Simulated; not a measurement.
# Bi2TeO2: one candidate of a structure search, part 2 of 3

Where does this trial cell of Bi2TeO2 go when cell and atoms are let free?

DFT PBE, scalar-relativistic, plane waves, PAW. Earlier steps stand in the parts before.

## Step 3: Rough relaxation on the coarse mesh

input.yaml reads:

```yaml
crystal:
  lattice:
    - [-1.86006363, 1.86006363, 7.34342192]
    - [1.86006363, -1.86006363, 7.34342192]
    - [1.86006363, 1.86006363, -7.34342192]
  atoms:
    - { symbol: Bi, position: [0.67768341, 0.67768341, 0.0] }
    - { symbol: Bi, position: [0.32231659, 0.32231659, 0.0] }
    - { symbol: Te, position: [0.0, 0.0, 0.0] }
    - { symbol: O, position: [0.85046357, 0.85046357, 0.0] }
    - { symbol: O, position: [0.14953643, 0.14953643, 0.0] }
basis:
  ecutwfc: 420
kpoints:
  mp_grid: { grid: [6, 6, 6] }
hamiltonian:
  xc: pbe
scf:
  occupations: { method: gaussian, width: 0.1 }
  lower_state_search: "off"
output:
  forces: true
  stress: true
  eigenvalues: true
relax:
  adjacent_minimum: "off"
  f_tol: 0.04
  max_steps: 70
  cell: { stress_tol: 0.4 }
```

Launch:

```console
dft run input.yaml --threads 1 --pin off --max-ram 2560MiB --backend cpu --events-out ev --progress --plain --runs-dir out
```

Standard output:

```text
Warning: RAYON_NUM_THREADS=1 ignored (pool sized by the plan → 1); use --threads N
basis.fft_grid_basis auto: the FFT boxes are laid along the combinations [[1, 0, 1], [0, 1, 1], [0, 0, 1]] of the cell's own vectors, 3.720, 3.720 and 7.800 Å long. The dense box has 25×25×54 points. Along the cell's own vectors, as sized, it would have 54×54×54, 4.67 times as many. Of the 16 symmetry operations that the crystal satisfies within crystal.symmetry.tolerance (time reversal apart; of a slab, those that keep its plane) the dense box along the cell's own vectors carries 16, and the one as laid loses 12 of those. basis.fft_grid_basis: typed keeps the cell's own vectors: state it where this run's energies or levels are differenced outside the engine with another run's, or held beside a run that keeps those vectors.
Engine: dft, x86_64-unknown-linux-gnu
Pseudopotentials: kind: paw
Pseudopotential: Bi, paw, valence charge 15, recommended cutoff 420 eV (normal), Bi.paw
Pseudopotential: Te, paw, valence charge 16, recommended cutoff 420 eV (normal), Te.paw
Pseudopotential: O, paw, valence charge 6, recommended cutoff 420 eV (normal), O.paw
Functional definition: PBE
  parameter kappa = 0.804
  parameter beta = 0.06672455060314922
  exchange = pbe_x(kappa = kappa, mu = beta*pi^2/3)
  correlation = pbe_c(beta = beta)
Crystal: 5 atoms, lattice volume = 101.628 Å³
Basis set: ecut = 420 eV, 1981 PW (Γ), FFT grids on a1+a3, a2+a3, a3, exchange–correlation on 50×50×108 points (8 copies of the dense FFT grid, shifted against one another)
Bands: 35, of which v1, the nominal top of the filled ones, is band 29 counted from 1 (28 counted from 0)
Symmetry: 16 space group operations
Space group: I4/mmm (ITA 139), of the structure as read, at distance tolerance 4.7e-5 Å
k-points: 30 of 216
Non-local potential: Bi, projectors of the file, l = 0: 2, l = 1: 2, l = 2: 2, l = 3: 2
Non-local potential: Te, projectors of the file, l = 0: 2, l = 1: 2, l = 2: 2, l = 3: 2
Non-local potential: O, projectors of the file, l = 0: 2, l = 1: 2, l = 2: 1
PAW form: soft (Blöchl's): semilocal exchange-correlation on the pseudo side does not see the compensation charge
PAW one-centre angular grid: Bi, 590 points (default); XC on 64 Gauss nodes
PAW one-centre angular grid: Te, 590 points (default); XC on 64 Gauss nodes
PAW one-centre angular grid: O, 110 points (default); XC on 64 Gauss nodes
Initial density: superposition of atomic densities (neutral atoms: chi_scale 0, normalization atom), corrected by the library's trained network
Initial wavefunctions: pseudopotential atomic-orbital guess
Functional: x = pbe(κ = 0.804, μ = 0.2195149727645171), c = pbe(β = 0.06672455060314922)
SCF iter   1: F=—  HF=-32903.849201 eV  |F-HF|=—  |Δ(HF+E_count)|=         —  Δρ=4.79e-3  dr2=1.46e-2  ethr=1.77e-3  ⟨swp⟩=6.9  Hψ=4520  notcnv=0
preconditioner: auto → Kerker (q_TF=auto, 2.485 Å⁻¹)  [metal: Δε(μ)=0.053 eV  Ē_g=16.360 eV  σ=0.100 eV  W_gap=0.29  n_scr=24 (ndim 8)  ℏωp=25.5 eV  f_vac=0.000  D(μ)=2.54/eV (n_scr^D=20)]
SCF iter   2: F=—  HF=-32903.845047 eV  |F-HF|=—  |Δ(HF+E_count)|=   4.15e-3  Δρ=2.51e-3  dr2=5.93e-3  ethr=2.51e-5  ⟨swp⟩=2.3  Hψ=2085  notcnv=0
SCF iter   3: F=—  HF=-32903.844079 eV  |F-HF|=—  |Δ(HF+E_count)|=   9.68e-4  Δρ=4.53e-4  dr2=8.69e-4  ethr=1.02e-5  ⟨swp⟩=2.5  Hψ=1416  notcnv=0
SCF iter   4: F=—  HF=-32903.843954 eV  |F-HF|=—  |Δ(HF+E_count)|=   1.25e-4  Δρ=2.32e-4  dr2=1.88e-4  ethr=1.50e-6  ⟨swp⟩=1.4  Hψ=1080  notcnv=0
SCF iter   5: F=—  HF=-32903.843933 eV  |F-HF|=—  |Δ(HF+E_count)|=   2.07e-5  Δρ=6.87e-5  dr2=7.73e-6  ethr=3.24e-7  ⟨swp⟩=2.0  Hψ=1238  notcnv=0
SCF iter   6: F=—  HF=-32903.843891 eV  |F-HF|=—  |Δ(HF+E_count)|=   4.17e-5  Δρ=2.22e-5  dr2=1.33e-6  ethr=1.33e-8  ⟨swp⟩=2.7  Hψ=1883  notcnv=0
SCF iter   7: F=—  HF=-32903.843891 eV  |F-HF|=—  |Δ(HF+E_count)|=   1.71e-7  Δρ=7.71e-6  dr2=1.62e-7  ethr=2.30e-9  ⟨swp⟩=2.0  Hψ=1776  notcnv=0
SCF iter   8: F=-32903.843891 eV  HF=-32903.843891 eV  |F-HF|=5.31e-10  |Δ(HF+E_count)|=   1.16e-8  Δρ=2.70e-6  dr2=1.00e-8  ethr=1.72e-10  ⟨swp⟩=9.4  Hψ=4549  notcnv=0
SCF 1 converged in 8 iterations: F = -32903.843891 eV  dr2 = 1.00e-8
relax step   1: F+E_penalty+E_count = -32903.84389107 eV  Δ(F+E_penalty+E_count) = +0.000e0 eV  max|allowed force component| = 7.651e-1 eV/Å  Δτ_max = 0.0000 Å  P = +4.646 GPa  Ω = 101.628 Å³  (8 SCF iters, dr2 threshold 1.00e-7 eV, accepted)
Crystal: 5 atoms, lattice volume = 107.374 Å³
Basis set: ecut = 420 eV, 2077 PW (Γ), FFT grids on a1+a3, a2+a3, a3, exchange–correlation on 50×50×108 points (8 copies of the dense FFT grid, shifted against one another)
Initial density: handed on by an earlier stage of this run
Initial wavefunctions: those handed on with the density
iter 1 solved again at ethr=1.40e-3 eV; its pass at ethr=3.10e-3 eV (dr2=8.11e-1 eV) is discarded
SCF iter   1: F=—  HF=-32904.183014 eV  |F-HF|=—  |Δ(HF+E_count)|=         —  Δρ=1.48e-2  dr2=8.01e-1  ethr=1.40e-3  ⟨swp⟩=1.0  Hψ=5459  notcnv=0
preconditioner: auto → Kerker (q_TF=auto, 2.462 Å⁻¹)  [metal: Δε(μ)=0.008 eV  Ē_g=15.965 eV  σ=0.100 eV  W_gap=0.04  n_scr=24 (ndim 8)  ℏωp=24.8 eV  f_vac=0.000  D(μ)=3.41/eV (n_scr^D=24)]
SCF iter   2: F=—  HF=-32904.126053 eV  |F-HF|=—  |Δ(HF+E_count)|=   5.70e-2  Δρ=7.61e-3  dr2=3.10e-1  ethr=1.38e-3  ⟨swp⟩=2.0  Hψ=1184  notcnv=0
SCF iter   3: F=—  HF=-32904.092792 eV  |F-HF|=—  |Δ(HF+E_count)|=   3.33e-2  Δρ=1.62e-3  dr2=1.52e-2  ethr=5.34e-4  ⟨swp⟩=2.0  Hψ=1244  notcnv=0
SCF iter   4: F=—  HF=-32904.091642 eV  |F-HF|=—  |Δ(HF+E_count)|=   1.15e-3  Δρ=5.08e-4  dr2=3.74e-4  ethr=2.63e-5  ⟨swp⟩=1.7  Hψ=1315  notcnv=0  defer=4
SCF iter   5: F=—  HF=-32904.091719 eV  |F-HF|=—  |Δ(HF+E_count)|=   7.72e-5  Δρ=1.71e-4  dr2=7.02e-5  ethr=6.45e-7  ⟨swp⟩=2.9  Hψ=1962  notcnv=0  defer=4
SCF iter   6: F=—  HF=-32904.091714 eV  |F-HF|=—  |Δ(HF+E_count)|=   5.29e-6  Δρ=6.16e-5  dr2=8.02e-6  ethr=1.21e-7  ⟨swp⟩=2.0  Hψ=1786  notcnv=0  defer=4
SCF iter   7: F=—  HF=-32904.091712 eV  |F-HF|=—  |Δ(HF+E_count)|=   1.61e-6  Δρ=2.04e-5  dr2=5.05e-7  ethr=1.38e-8  ⟨swp⟩=2.0  Hψ=1890  notcnv=0  defer=4
SCF iter   8: F=-32904.091712 eV  HF=-32904.091712 eV  |F-HF|=6.02e-9  |Δ(HF+E_count)|=   7.92e-8  Δρ=5.63e-6  dr2=5.71e-8  ethr=8.62e-10  ⟨swp⟩=8.6  Hψ=4726  notcnv=0
SCF 2 converged in 8 iterations: F = -32904.091712 eV  dr2 = 5.71e-8
relax step   2: F+E_penalty+E_count = -32904.09171220 eV  Δ(F+E_penalty+E_count) = -2.478e-1 eV  max|allowed force component| = 6.078e-1 eV/Å  Δτ_max = 0.1948 Å  P = -2.420 GPa  Ω = 107.374 Å³  energy of the carried Pulay correction = -9.041e-3 eV  (8 SCF iters, dr2 threshold 5.00e-7 eV, accepted)
Crystal: 5 atoms, lattice volume = 105.522 Å³
iter 1 solved again at ethr=4.23e-4 eV; its pass at ethr=3.10e-3 eV (dr2=2.45e-1 eV) is discarded
SCF iter   1: F=—  HF=-32904.245565 eV  |F-HF|=—  |Δ(HF+E_count)|=         —  Δρ=7.88e-3  dr2=2.45e-1  ethr=4.23e-4  ⟨swp⟩=1.0  Hψ=5906  notcnv=0
preconditioner: auto → Kerker (q_TF=auto, 2.469 Å⁻¹)  [metal: Δε(μ)=0.010 eV  Ē_g=16.052 eV  σ=0.100 eV  W_gap=0.06  n_scr=24 (ndim 8)  ℏωp=25.0 eV  f_vac=0.000  D(μ)=3.96/eV (n_scr^D=34)]
SCF iter   2: F=—  HF=-32904.230310 eV  |F-HF|=—  |Δ(HF+E_count)|=   1.53e-2  Δρ=3.86e-3  dr2=9.27e-2  ethr=4.22e-4  ⟨swp⟩=1.0  Hψ=1050  notcnv=0
SCF iter   3: F=—  HF=-32904.221264 eV  |F-HF|=—  |Δ(HF+E_count)|=   9.05e-3  Δρ=8.52e-4  dr2=5.22e-3  ethr=1.60e-4  ⟨swp⟩=1.2  Hψ=1055  notcnv=0
SCF iter   4: F=—  HF=-32904.220717 eV  |F-HF|=—  |Δ(HF+E_count)|=   5.46e-4  Δρ=2.73e-4  dr2=1.13e-4  ethr=8.99e-6  ⟨swp⟩=2.0  Hψ=1181  notcnv=0
SCF iter   5: F=—  HF=-32904.220642 eV  |F-HF|=—  |Δ(HF+E_count)|=   7.58e-5  Δρ=8.40e-5  dr2=1.75e-5  ethr=1.95e-7  ⟨swp⟩=2.0  Hψ=1380  notcnv=0
SCF iter   6: F=—  HF=-32904.220640 eV  |F-HF|=—  |Δ(HF+E_count)|=   1.92e-6  Δρ=3.04e-5  dr2=1.59e-6  ethr=3.01e-8  ⟨swp⟩=2.0  Hψ=1904  notcnv=0
SCF iter   7: F=-32904.220639 eV  HF=-32904.220639 eV  |F-HF|=4.70e-8  |Δ(HF+E_count)|=   3.38e-7  Δρ=8.32e-6  dr2=1.19e-7  ethr=8.62e-10  ⟨swp⟩=7.2  Hψ=5018  notcnv=0
SCF 3 converged in 7 iterations: F = -32904.220639 eV  dr2 = 1.19e-7
relax step   3: F+E_penalty+E_count = -32904.22063924 eV  Δ(F+E_penalty+E_count) = -1.289e-1 eV  max|allowed force component| = 5.271e-1 eV/Å  Δτ_max = 0.0475 Å  P = -1.600 GPa  Ω = 105.522 Å³  energy of the carried Pulay correction = -6.182e-3 eV  (7 SCF iters, dr2 threshold 5.00e-7 eV, accepted)
[... from here on, the SCF cycles and remarks between the steps are left out ...]
relax step   4: F+E_penalty+E_count = -32904.64171006 eV  Δ(F+E_penalty+E_count) = -4.211e-1 eV  max|allowed force component| = 1.389e0 eV/Å  Δτ_max = 0.1938 Å  P = +1.627 GPa  Ω = 99.586 Å³  energy of the carried Pulay correction = +3.337e-3 eV  (8 SCF iters, dr2 threshold 5.00e-7 eV, accepted)
relax step   5: F+E_penalty+E_count = -32905.29273834 eV  Δ(F+E_penalty+E_count) = -6.510e-1 eV  max|allowed force component| = 1.490e0 eV/Å  Δτ_max = 0.1948 Å  P = +0.408 GPa  Ω = 99.075 Å³  energy of the carried Pulay correction = +4.183e-3 eV  (7 SCF iters, dr2 threshold 5.00e-7 eV, accepted)
relax step   6: F+E_penalty+E_count = -32905.76982993 eV  Δ(F+E_penalty+E_count) = -4.771e-1 eV  max|allowed force component| = 5.596e-1 eV/Å  Δτ_max = 0.1948 Å  P = +1.311 GPa  Ω = 97.766 Å³  energy of the carried Pulay correction = +6.370e-3 eV  (7 SCF iters, dr2 threshold 5.00e-7 eV, accepted)
relax step   7: F+E_penalty+E_count = -32905.53838329 eV  Δ(F+E_penalty+E_count) = +2.314e-1 eV  max|allowed force component| = 2.580e0 eV/Å  Δτ_max = 0.1913 Å  P = +6.427 GPa  Ω = 101.334 Å³  energy of the carried Pulay correction = +4.771e-4 eV  (7 SCF iters, dr2 threshold 5.00e-7 eV, rejected (line search))
relax step   8: F+E_penalty+E_count = -32905.85941241 eV  Δ(F+E_penalty+E_count) = -8.958e-2 eV  max|allowed force component| = 4.375e-1 eV/Å  Δτ_max = 0.0598 Å  P = -0.474 GPa  Ω = 100.547 Å³  energy of the carried Pulay correction = +1.759e-3 eV  (10 SCF iters, accepted)
relax step   9: F+E_penalty+E_count = -32905.89791026 eV  Δ(F+E_penalty+E_count) = -3.850e-2 eV  max|allowed force component| = 1.795e-1 eV/Å  Δτ_max = 0.0702 Å  P = +0.089 GPa  Ω = 102.180 Å³  energy of the carried Pulay correction = -8.901e-4 eV  (6 SCF iters, dr2 threshold 5.00e-7 eV, accepted)
relax step  10: F+E_penalty+E_count = -32905.90377489 eV  Δ(F+E_penalty+E_count) = -5.865e-3 eV  max|allowed force component| = 1.315e-2 eV/Å  Δτ_max = 0.0055 Å  P = -0.665 GPa  Ω = 102.676 Å³  energy of the carried Pulay correction = -1.687e-3 eV  (6 SCF iters, dr2 threshold 5.00e-7 eV, accepted)
relax step  11: F+E_penalty+E_count = -32905.90652963 eV  Δ(F+E_penalty+E_count) = -2.755e-3 eV  max|allowed force component| = 6.469e-2 eV/Å  Δτ_max = 0.0077 Å  P = -0.047 GPa  Ω = 101.836 Å³  energy of the carried Pulay correction = -3.365e-4 eV  (6 SCF iters, dr2 threshold 5.00e-7 eV, accepted)
relax step  12: F+E_penalty+E_count = -32905.90728597 eV  Δ(F+E_penalty+E_count) = -7.563e-4 eV  max|allowed force component| = 5.999e-3 eV/Å  Δτ_max = 0.0083 Å  P = -0.039 GPa  Ω = 101.783 Å³  energy of the carried Pulay correction = -2.496e-4 eV  (6 SCF iters, dr2 threshold 2.62e-7 eV, accepted)
relax step  13: F+E_penalty+E_count = -32905.94022276 eV  Δ(F+E_penalty+E_count) = -3.294e-2 eV  max|allowed force component| = 1.024e-2 eV/Å  Δτ_max = 0.0000 Å  P = +0.324 GPa  Ω = 101.783 Å³  stress off target by 1.13e0 GPa  SCF on the basis re-selected at this cell (its energy is not comparable with the rows above)  (6 SCF iters)
relax step  14: F+E_penalty+E_count = -32905.94321855 eV  Δ(F+E_penalty+E_count) = -2.996e-3 eV  max|allowed force component| = 5.125e-2 eV/Å  Δτ_max = 0.0121 Å  P = +0.264 GPa  Ω = 102.245 Å³  energy of the carried Pulay correction = -8.730e-4 eV  (6 SCF iters, dr2 threshold 5.00e-7 eV, accepted)
relax step  15: F+E_penalty+E_count = -32905.94315088 eV  Δ(F+E_penalty+E_count) = +6.767e-5 eV  max|allowed force component| = 1.259e-2 eV/Å  Δτ_max = 0.0028 Å  P = -0.026 GPa  Ω = 102.477 Å³  energy of the carried Pulay correction = -1.259e-3 eV  (6 SCF iters, dr2 threshold 1.64e-7 eV, accepted)
iter 1 solved again at ethr=1.23e-7 eV; its pass at ethr=3.10e-3 eV (dr2=7.12e-5 eV) is discarded
SCF iter   1: F=—  HF=-32905.944518 eV  |F-HF|=—  |Δ(HF+E_count)|=         —  Δρ=1.26e-4  dr2=8.58e-7  ethr=1.23e-7  ⟨swp⟩=4.2  Hψ=7840  notcnv=0
preconditioner: auto → Kerker (q_TF=auto, 2.481 Å⁻¹)  [metal: Δε(μ)=0.056 eV  Ē_g=16.559 eV  σ=0.100 eV  W_gap=0.30  n_scr=22 (ndim 8)  ℏωp=25.4 eV  f_vac=0.000  D(μ)=2.74/eV (n_scr^D=20)]
SCF iter   2: F=—  HF=-32905.944513 eV  |F-HF|=—  |Δ(HF+E_count)|=   5.30e-6  Δρ=6.36e-5  dr2=1.92e-7  ethr=1.48e-9  ⟨swp⟩=2.0  Hψ=1814  notcnv=0
iter 3 did not close the SCF: its close was put off for the readings that it lacked (scf_convergence_deferred on its scf_iter line)
SCF iter   3: F=-32905.944542 eV  HF=-32905.944542 eV  |F-HF|=1.42e-7  |Δ(HF+E_count)|=   2.90e-5  Δρ=5.12e-6  dr2=2.67e-9  ethr=3.31e-10  ⟨swp⟩=2.0  Hψ=1459  notcnv=0
iter 4 did not close the SCF: its close was put off for the readings that it lacked (scf_convergence_deferred on its scf_iter line)
SCF iter   4: F=-32905.944542 eV  HF=-32905.944542 eV  |F-HF|=4.87e-10  |Δ(HF+E_count)|=   1.42e-7  Δρ=5.61e-7  dr2=2.88e-10  ethr=4.60e-12  ⟨swp⟩=2.0  Hψ=1924  notcnv=0
iter 5 did not close the SCF: its close was put off for the readings that it lacked (scf_convergence_deferred on its scf_iter line)
SCF iter   5: F=-32905.944542 eV  HF=-32905.944542 eV  |F-HF|=3.64e-11  |Δ(HF+E_count)|=  4.66e-10  Δρ=2.13e-7  dr2=1.00e-10  ethr=1.00e-12  ⟨swp⟩=1.1  Hψ=1052  notcnv=0
SCF iter   6: F=-32905.944542 eV  HF=-32905.944542 eV  |F-HF|=7.28e-12  |Δ(HF+E_count)|=  7.28e-11  Δρ=7.09e-8  dr2=2.36e-11  ethr=1.00e-12  ⟨swp⟩=3.2  Hψ=3444  notcnv=0
SCF 16 converged in 6 iterations: F = -32905.944542 eV  dr2 = 2.36e-11
relax step  16: F+E_penalty+E_count = -32905.94454217 eV  Δ(F+E_penalty+E_count) = -1.391e-3 eV  max|allowed force component| = 1.285e-2 eV/Å  Δτ_max = 0.0000 Å  P = -0.023 GPa  Ω = 102.477 Å³  stress off target by 2.64e-2 GPa  SCF on the basis re-selected at this cell (its energy is not comparable with the rows above)  (6 SCF iters)
basis re-selected at this cell: Δ(F+E_penalty+E_count) = -1.391e-3 eV, ΔP = +0.004 GPa vs the last step (what re-selecting the basis moved, of the pressure what is left beyond the Pulay correction that the steps carried, after the strain that the cell walked since its last selection, with what the two solves' SCF thresholds leave and, on support functions, any second-order correction that the steps lacked; it is no measure of the basis error at this ecutwfc). This SCF's stress stands 2.64e-2 GPa from its target on what of the cell is left free (relax.cell.stress_tol is 4.00e-1 GPa) and its largest allowed force component is 1.28e-2 eV/Å (relax.f_tol is 4.00e-2 eV/Å): within both
SCF converged after 6 iterations
Free energy (F): -32905.944542 eV
Harris-Foulkes:  -32905.944542 eV  (|F-HF|=7.28e-12)
Internal energy: -32905.930852 eV  (E = F + TS)
E sigma→0 (E₀):  -32905.937697 eV
Entropy (-TS):   -0.013690 eV (-2.738 meV/atom)
Fermi energy:    12.038487 eV
--- Per-component energies (eV) ---
  E_band       = -375.274991
  E_kinetic    = 1128.708693
  E_local      = -4564.156961  (includes V_loc(G=0)·N_el)
  E_nonlocal   = 911.290159
  E_hartree    = 1876.285817
  E_xc         = -575.588157
  E_vxc        = -581.980147  (∫ρ·V_xc dr)
  E_paw        = -26302.517485  (= ΣΔE_a)
  E_vpaw       = -1021.712052  (= ΣTr[D̂ρ^β])
  E_aug_tail   = 0.003787  (compensation charges beyond the density's cutoff)
  E_ewald      = -5379.956706
  E_smearing   = -0.013690  (= −TS)
  E_closure    = 0.000000  (closes the sum)
  Σ components = -32905.944542   (vs F -32905.944542, Δ=0.00e0)
--- Forces (eV/Å), atoms counted from 1 ---
  atom   1  Bi     0.00000000     0.00000000     0.01284726
  atom   2  Bi    -0.00000000     0.00000000    -0.01284726
  atom   3  Te    -0.00000000     0.00000000    -0.00000000
  atom   4  O      0.00000000    -0.00000000     0.00224418
  atom   5  O     -0.00000000     0.00000000    -0.00224418
  max |Σ_I F_I| component: 3.82e-17 eV/Å
--- Stress (GPa, compression-positive) ---
       -0.026442       0.000000       0.000000
        0.000000      -0.026442      -0.000000
        0.000000       0.000000      -0.015373
  P = ⅓ Tr σ = -0.0228 GPa (-0.228 kbar)
--- Band table (eV; the first three rows and the last of 30) ---
  k-point 0: bands = ["-25.0832", "-25.0678", "-25.0447", "-25.0447", "-25.0425", "-12.3457", "-12.3348", "-12.3312", "-12.2140", "-12.1665", "-12.1665", "-12.1592", "-12.1509", "-12.1302", "-12.1302", "-8.2462", "-6.5560", "-0.5879", "-0.3666", "1.9328", "6.1717", "6.5348", "6.5348", "7.8374", "7.9057", "7.9057", "9.4818", "12.2190", "12.2190", "13.3437", "15.3727", "15.9935", "15.9935", "16.1044", "16.1044"]
  k-point 1: bands = ["-25.0755", "-25.0703", "-25.0459", "-25.0459", "-25.0397", "-12.3024", "-12.2950", "-12.2862", "-12.2116", "-12.1851", "-12.1791", "-12.1784", "-12.1577", "-12.1509", "-12.1377", "-7.9105", "-6.5790", "-0.3249", "-0.1516", "1.5505", "5.9435", "6.1706", "7.2111", "7.5201", "8.1484", "8.5761", "9.4964", "10.4802", "10.6613", "13.4726", "14.1746", "14.2898", "14.6239", "14.7730", "15.2083"]
  k-point 2: bands = ["-25.0753", "-25.0601", "-25.0483", "-25.0483", "-25.0344", "-12.3233", "-12.3042", "-12.2055", "-12.2045", "-12.1857", "-12.1853", "-12.1770", "-12.1526", "-12.1525", "-12.1508", "-7.1419", "-6.6567", "0.4735", "0.7993", "1.5260", "4.8745", "6.4262", "6.6074", "6.8333", "7.6142", "8.1593", "9.0626", "9.1754", "9.3578", "12.7108", "13.0830", "13.0933", "13.5851", "14.5291", "14.6876"]
  k-point 29: bands = ["-25.0832", "-25.0678", "-25.0447", "-25.0447", "-25.0425", "-12.3458", "-12.3348", "-12.3316", "-12.2134", "-12.1667", "-12.1667", "-12.1593", "-12.1508", "-12.1300", "-12.1300", "-8.2443", "-6.5605", "-1.0659", "0.8677", "1.1181", "5.6107", "6.5271", "6.5271", "7.9166", "7.9166", "8.7917", "9.7820", "12.2727", "12.2727", "12.8882", "14.6994", "15.3018", "15.3018", "16.6543", "16.7902"]
--- Relaxed structure (14 steps of the walk, 13 accepted, 2 SCFs on fresh bases) ---
  F+E_penalty+E_count = -32905.94454217 eV   max|allowed force component| = 1.285e-2 eV/Å   (the final SCF, on the basis selected at the relaxed cell)
  cell:  # Å, volume = 102.4770 Å³
    - [-1.7542132853604884, 1.7542132853604884, 8.325332685761078]
    - [1.7542132853604884, -1.7542132853604884, 8.325332685761078]
    - [1.7542132853604884, 1.7542132853604884, -8.325332685761078]
  atoms:
    - { symbol: Bi, position: [0.6612185944761864, 0.6612185944761864, -9.407816310367453e-35] }
    - { symbol: Bi, position: [0.33878140552381375, 0.33878140552381375, -2.968245990572789e-34] }
    - { symbol: Te, position: [2.858361440754495e-18, 2.8583614407544953e-18, 2.920990895912888e-34] }
    - { symbol: O, position: [0.798343961408661, 0.798343961408661, 1.299303160283009e-35] }
    - { symbol: O, position: [0.2016560385913388, 0.2016560385913388, 1.6679351032553865e-34] }
```

Run time: 81 s. Hardware: 1 thread of Intel Xeon Platinum 8375C at 2.90GHz (Ice Lake), shared host; peak memory 0.49 GiB.

Step by step:

```
step  E - E(step 1) (eV/cell)  largest force component (eV/Å)  pressure (GPa)  volume (Å³)
   1                   0.0000                          0.7651            4.65       101.63
   2                  -0.2478                          0.6078           -2.42       107.37
   3                  -0.3767                          0.5271           -1.60       105.52
   4                  -0.7978                          1.3891            1.63        99.59
   5                  -1.4488                          1.4896            0.41        99.08
   6                  -1.9259                          0.5596            1.31        97.77
   7                  -1.6945                          2.5796            6.43       101.33
   8                  -2.0155                          0.4375           -0.47       100.55
   9                  -2.0540                          0.1795            0.09       102.18
  10                  -2.0599                          0.0132           -0.66       102.68
  11                  -2.0626                          0.0647           -0.05       101.84
  12                  -2.0634                          0.0060           -0.04       101.78
  13                  -2.0963                          0.0102            0.32       101.78
  14                  -2.0993                          0.0513            0.26       102.25
  15                  -2.0993                          0.0126           -0.03       102.48
  16                  -2.1007                          0.0128           -0.02       102.48
```

Step 1 is the start. Steps 13, 16 each repeat the geometry before them on a plane-wave basis chosen anew, so the energy can jump there without any move. Step 7 was tried and not accepted.

Lengths and angles in the start's conventional setting:

|  | before | after | change |
| --- | --- | --- | --- |
| a (Å) | 3.720 | 3.508 | -5.7 % |
| b (Å) | 3.720 | 3.508 | -5.7 % |
| c (Å) | 14.687 | 16.651 | +13.4 % |
| volume (Å³/atom) | 20.33 | 20.50 | +0.8 % |
| shortest distance (Å) | 2.196 | 2.283 | +4.0 % |
| space group (0.01 Å) | I4/mmm | I4/mmm | same |

The run keeps the 16 symmetry operations of the start, so it could not have lowered the symmetry.

(Part 2 of 3 ends here.)
